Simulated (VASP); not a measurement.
# BN (Pnma) in VASP: further runs, part 2 of 2

VASP 6.6.1. The steps go on from the part before.

## (5) Single point, LDA

The input, INCAR:

```
PREC = Accurate
ENCUT = 460
EDIFF = 1E-7
ISMEAR = 0
SIGMA = 0.05
LREAL = False
LASPH = True
NELM = 100
ALGO = Normal
ISIF = 2
LWAVE = False
LCHARG = False
NBANDS = 26
ADDGRID = False
```

The input, KPOINTS:

```
Automatic mesh
0
Gamma
  3 5 3
```

The input, POSCAR:

```
BN
1.0
    4.8800890000      0.0000000000      0.0000000000
    0.0000000000      2.5914640000      0.0000000000
    0.0000000000      0.0000000000      4.2920490000
N B
4 4
Direct
    0.3126810000      0.7789050000      0.1007580000
    0.6862050000      0.2199960000      0.9104900000
    0.1885540000      0.2516410000      0.5901280000
    0.8143530000      0.7609560000      0.4059790000
    0.3484130000      0.2497860000      0.9057480000
    0.1724810000      0.7260260000      0.4021060000
    0.8489350000      0.2255820000      0.5905950000
    0.6397780000      0.7695720000      0.0911510000
```

Potentials or basis: VASP PAW LDA potentials, release 64 (N, B).

Command:

```
cat potpaw_LDA.64/N/POTCAR potpaw_LDA.64/B/POTCAR > POTCAR
mpirun -np 1 vasp_std > vasp.out
```

OUTCAR:

```text
PREC = Accurate
   ENCUT = 460
   EDIFF = 1E-7
   ISMEAR = 0
   LREAL = False
   LASPH = True
   NELM = 100
   ISIF = 2

 Found     23 irreducible k-points:

 Following reciprocal coordinates:
            Coordinates               Weight
  0.000000  0.000000  0.000000      1.000000
  0.333333  0.000000  0.000000      2.000000
  0.000000  0.200000  0.000000      2.000000
  0.333333  0.200000  0.000000      2.000000
 -0.333333  0.200000  0.000000      2.000000
  0.000000  0.400000  0.000000      2.000000
   k-points           NKPTS =     23   k-points in BZ     NKDIM =     23   number of bands    NBANDS=     26
   number of dos      NEDOS =    301   number of ions     NIONS =      8
   total plane-waves  NPLWV =  19440
   dimension x,y,z NGX =    36 NGY =   18 NGZ =   30
   dimension x,y,z NGXF=    72 NGYF=   36 NGZF=   60
   ions per type =               4   4
   NGX,Y,Z   is equivalent  to a cutoff of  12.26, 11.55, 11.62 a.u.
   NGXF,Y,Z  is equivalent  to a cutoff of  24.53, 23.09, 23.24 a.u.
 SYSTEM =  unknown system
   PREC   = accura    normal or accurate (medium, high low for compatibility)
   ISTART =      0    job   : 0-new  1-cont  2-samecut
   ICHARG =      2    charge: 1-file 2-atom 10-const
   ISPIN  =      1    spin polarized calculation?
   LNONCOLLINEAR =      F non collinear calculations
   LSORBIT =      F    spin-orbit coupling
   LASPH  =      T    aspherical Exc in radial PAW
   ENCUT  =  460.0 eV  33.81 Ry    5.81 a.u.   8.53  4.53  7.51*2*pi/ulx,y,z
   NELM   =    100;   NELMIN=  2; NELMDL= -5     # of ELM steps
   EDIFF  = 0.1E-06   stopping-criterion for ELM
   LREAL  =      F    real-space projection
   EDIFFG = 0.1E-05   stopping-criterion for IOM
   NSW    =      0    number of steps for IOM
   IBRION =     -1    ionic relax: 0-MD 1-quasi-New 2-CG
   NFREE  =      0    steps in history (QN), initial steepest desc. (CG)
   ISIF   =      2    stress and relaxation
   ISYM   =      2    0-nonsym 1-usesym 2-fastsym
   POTIM  = 0.5000    time-step for ionic-motion
   TEBEG  =    0.0;   TEEND  =   0.0 temperature during run
   PSTRESS=    0.0 pullay stress
   NELECT =      32.0000    total number of electrons
   NUPDOWN=      -1.0000    fix difference up-down
   EMIN   =  10.00;   EMAX   =-10.00  energy-range for DOS
   EFERMI =   0.00;   METHOD = LEGACY
   ISMEAR =     0;   SIGMA  =   0.05  broadening in eV -4-tet -1-fermi 0-gaus
   EFERMI_NEDOS =   21; number of points for ismear=-14 and -15
   IALGO  =     38    algorithm
   IMIX   =      4    mixing-type and parameters
     AMIX     =   0.40;   BMIX     =  1.00
     AMIX_MAG =   1.60;   BMIX_MAG =  1.00
  volume/ion in A,a.u.               =       6.78        45.79
  Fermi-wavevector in a.u.,A,eV,Ry     =   1.372711  2.594047 25.637923  1.884334
  Thomas-Fermi vector in A             =   2.498293
   LORBIT       =      0    0 simple, 1 ext, 2 COOP (PROOUT), +10 PAW based schemes
   GGA     = CA    functional components
   LHFCALC =     F    Hartree Fock is set to
   AEXX    =    0.0000 exact exchange contribution
   IVDW    =     0    specifies the selected vdW correction
   LEPSILON=     F    determine dielectric tensor
   LRPA    =     F    only Hartree local field effects (RPA)
 non-spin polarized calculation
 Gauss-broadening in eV      SIGMA  =   0.05
  energy-cutoff  :      460.00
  volume of cell :       54.28
 maximum number of plane-waves:      1239
 NGX is ok and might be reduce to    36
   NGX = 17   NGY =  9   NGZ = 15

 number of electron      31.9999997 magnetization

 Free energy of the ion-electron system (eV)
  ---------------------------------------------------
  ext. energy  EPLUGINS =         0.00000000
  ---------------------------------------------------
  free energy    TOTEN  =       -74.83326162 eV

  energy without entropy =      -74.83326162  energy(sigma->0) =      -74.83326162

 E-fermi :   5.9087     XC(G=0): -12.1736

 val. band max:        5.6404579062   @ k =   0.0000   0.0000   0.0000
 cond. band min:      10.9080001296   @ k =  -0.3333   0.0000   0.3333
 fundamental gap:      5.2675422234
 Fermi energy:         5.9087052864

 k-point     1 :       0.0000    0.0000    0.0000
  band No.  band energies     occupation
      1     -14.0521      2.00000
      2     -11.4307      2.00000
      3     -10.4045      2.00000
      4      -8.3409      2.00000
      5      -3.2194      2.00000
      6      -2.8639      2.00000
[... 18 lines left out ...]
     25      16.5909      0.00000
     26      17.6499      0.00000

 k-point     2 :       0.3333    0.0000    0.0000
  band No.  band energies     occupation
      1     -13.7025      2.00000
      2     -12.4257      2.00000
      3      -9.5347      2.00000
      4      -8.5598      2.00000
      5      -3.8028      2.00000
      6      -3.1657      2.00000
[... 18 lines left out ...]
     25      16.5755      0.00000
     26      16.9999      0.00000

 k-point     3 :       0.0000    0.2000    0.0000
  band No.  band energies     occupation
      1     -13.4541      2.00000
      2     -10.9306      2.00000
      3      -9.9828      2.00000
      4      -8.2282      2.00000
      5      -3.0970      2.00000
      6      -2.5829      2.00000
[... 18 lines left out ...]
     25      16.6023      0.00000
     26      18.0865      0.00000

 k-point     4 :       0.3333    0.2000    0.0000
  band No.  band energies     occupation
      1     -13.1168      2.00000
      2     -11.8742      2.00000
      3      -9.2156      2.00000
      4      -8.3875      2.00000
      5      -3.3995      2.00000
      6      -2.7139      2.00000
[... 18 lines left out ...]
     25      16.9542      0.00000
     26      17.6128      0.00000

 k-point     5 :      -0.3333    0.2000    0.0000
  band No.  band energies     occupation
      1     -13.1187      2.00000
      2     -11.8690      2.00000
      3      -9.2374      2.00000
      4      -8.3653      2.00000
      5      -3.3416      2.00000
      6      -2.7196      2.00000
[... 18 lines left out ...]
     25      16.9508      0.00000
     26      18.0442      0.00000

 k-point     6 :       0.0000    0.4000    0.0000
  band No.  band energies     occupation
      1     -11.7860      2.00000
      2      -9.8471      2.00000
      3      -9.3616      2.00000
      4      -8.8906      2.00000
      5      -3.3275      2.00000
      6      -2.9212      2.00000
[... 18 lines left out ...]
     25      18.3314      0.00000
     26      18.7793      0.00000

 [... further k-points ...]

------------------------ aborting loop because EDIFF is reached ----------------------------------------

  FORCE on cell =-STRESS in cart. coord.  units (eV):
  Direction    XX          YY          ZZ          XY          YZ          ZX
  --------------------------------------------------------------------------------------
  -------------------------------------------------------------------------------------
  Total       -4.9910141     -1.0831190     -2.1710592      1.2834673     -2.0123213     -0.7160024
  in kB     -147.3200247    -31.9704810    -64.0832683     37.8841723    -59.3977946    -21.1342819
  external PRESSURE =     -81.1245913 kB  Pullay stress =       0.0000000 kB

 VOLUME and BASIS-vectors are now :
 -----------------------------------------------------------------------------
  energy-cutoff  :      460.00
  volume of cell :       54.28
      direct lattice vectors                 reciprocal lattice vectors
     4.880089000  0.000000000  0.000000000     0.204914296  0.000000000  0.000000000
     0.000000000  2.591464000  0.000000000     0.000000000  0.385882266  0.000000000
     0.000000000  0.000000000  4.292049000     0.000000000  0.000000000  0.232988952

 POSITION                                       TOTAL-FORCE (eV/Angst)
 -----------------------------------------------------------------------------------
      1.52591      2.01850      0.43246         0.679736     -2.349904     -0.622112
      3.34874      0.57011      3.90787        -0.412372      3.489955     -2.442986
      0.92016      0.65212      2.53286         0.513362     -1.326220      1.822746
      3.97412      1.97199      1.74248        -0.187867     -2.437471     -1.438203
      1.70029      0.64731      3.88751        -0.846440      1.288535     -1.239016
      0.84172      1.88147      1.72586        -1.389413      2.161692      0.024991
      4.14288      0.58459      2.53486        -0.668481      2.101902      1.292065
      3.12217      1.99432      0.39122         2.311474     -2.928488      2.602516
 -----------------------------------------------------------------------------------
    total drift:                                0.000092     -0.000133      0.000015

  FREE ENERGIE OF THE ION-ELECTRON SYSTEM (eV)
  ---------------------------------------------------
  free  energy   TOTEN  =       -74.8332616241 eV

  energy  without entropy=      -74.8332616241  energy(sigma->0) =      -74.83326162
```

Run time: 18 s. Hardware: 1 thread of Intel Xeon Platinum 8259CL at 2.50GHz (Skylake/Cascade Lake), shared host; peak memory 0.13 GiB.

These settings aren't checked as converged: the numbers below hold their error.

Results:

| Property | Result |
| --- | --- |
| Free energy | -74.8333 eV |
| Pressure | -8.1 GPa |
| Largest force | 4.549 eV/Å |
| Band gap on the k mesh | 5.27 eV, indirect (least direct gap 5.62 eV) |

Caveat: the k mesh is coarse (spacing up to 0.49 Å⁻¹), so the values aren't converged; the cutoff is under 1.25 times the usual one of these potentials, so pressure, stress and relaxed cells hold a basis-set (Pulay) error; an odd mesh through Γ misses points on the zone boundary, where band edges often lie.

## (6) The reference run

An earlier run on the cell as given: functional PBE; potentials or basis VASP PAW PBE potentials, release 64 (N, B); cutoff 520 eV; k mesh 6 × 10 × 6; occupations fermi-dirac, width 0.05 eV; no spin polarisation.

* Pressure: 0.0 GPa
* Largest force: 0.068 eV/Å
* Band gap on the k mesh: 5.67 eV, indirect (least direct gap 6.26 eV)
